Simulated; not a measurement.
A relaxation computed with an electronic-structure code, from input to last step.

```yaml
crystal:
  lattice:
    - [3.7031249149, 0.0, 0.0]
    - [-1.8515624575, 3.2070002497, 0.0]
    - [0.3072454288, 0.0, 6.8276761961]
  atoms:
    - { symbol: Sn, position: [0.0, 0.0, 0.0] }
    - { symbol: S, position: [0.321550566, 0.6666766538, 0.2163370256] }
    - { symbol: S, position: [0.678449434, 0.3333233462, 0.7836629744] }
basis:
  ecutwfc: 420
kpoints:
  mp_grid: { grid: [12, 12, 4] }
hamiltonian:
  xc: pbe
scf:
  occupations: { method: gaussian, width: 0.02 }
output:
  forces: true
  stress: true
  eigenvalues: true
  write_density: true
  write_potential: true
  elf: true
  volumetric_format: npy
relax:
  adjacent_minimum: "off"
  f_tol: 0.008
  max_steps: 40
```

```bash
dft run input.yaml --threads 1 --pin off --max-ram 2560MiB --backend cpu --events-out ev --progress --plain --runs-dir out
```

Computed with DFT PBE, scalar-relativistic, plane waves, PAW.

Of 4 frames 4 are shown, positions in Å and forces in eV/Å; the SCF threshold varies from step to step.

```xyz
3
Lattice="3.7031 0.0000 0.0000 -1.8516 3.2070 0.0000 0.3072 0.0000 6.8277" Properties=species:S:1:pos:R:3:forces:R:3 pbc="T T T" step=1 free_energy_over_end_meV_per_atom=0.66
Sn    0.0000    0.0000    0.0000    0.0000    0.0000    0.0000
S     0.0228    2.1380    1.4771   -0.0910    0.0000    0.0099
S     2.1360    1.0690    5.3506    0.0910    0.0000   -0.0099
3
Lattice="3.7031 0.0000 0.0000 -1.8516 3.2070 0.0000 0.3072 0.0000 6.8277" Properties=species:S:1:pos:R:3:forces:R:3 pbc="T T T" step=2 free_energy_over_end_meV_per_atom=0.01
Sn    0.0000    0.0000    0.0000    0.0000    0.0000    0.0000
S     0.0029    2.1388    1.4784   -0.0075   -0.0029   -0.0081
S     2.1559    1.0682    5.3493    0.0075    0.0029    0.0081
3
Lattice="3.7031 0.0000 0.0000 -1.8516 3.2070 0.0000 0.3072 0.0000 6.8277" Properties=species:S:1:pos:R:3:forces:R:3 pbc="T T T" step=3 free_energy_over_end_meV_per_atom=0.01
Sn    0.0000    0.0000    0.0000    0.0000    0.0000    0.0000
S     0.0008    2.1381    1.4763    0.0012    0.0000    0.0139
S     2.1580    1.0689    5.3514   -0.0012    0.0000   -0.0139
3
Lattice="3.7031 0.0000 0.0000 -1.8516 3.2070 0.0000 0.3072 0.0000 6.8277" Properties=species:S:1:pos:R:3:forces:R:3 pbc="T T T" step=4 free_energy_over_end_meV_per_atom=0.00
Sn    0.0000    0.0000    0.0000    0.0000    0.0000    0.0000
S     0.0011    2.1381    1.4776    0.0000   -0.0001    0.0002
S     2.1577    1.0689    5.3501    0.0000    0.0001   -0.0002
```

Time: 77 s on 1 thread of Intel(R) Xeon(R) Platinum 8259CL CPU @ 2.50GHz (Skylake/Cascade Lake) (shared host), peak memory 0.66 GiB.

The cell holds layers, and where no dispersion correction was added their binding is poorly described.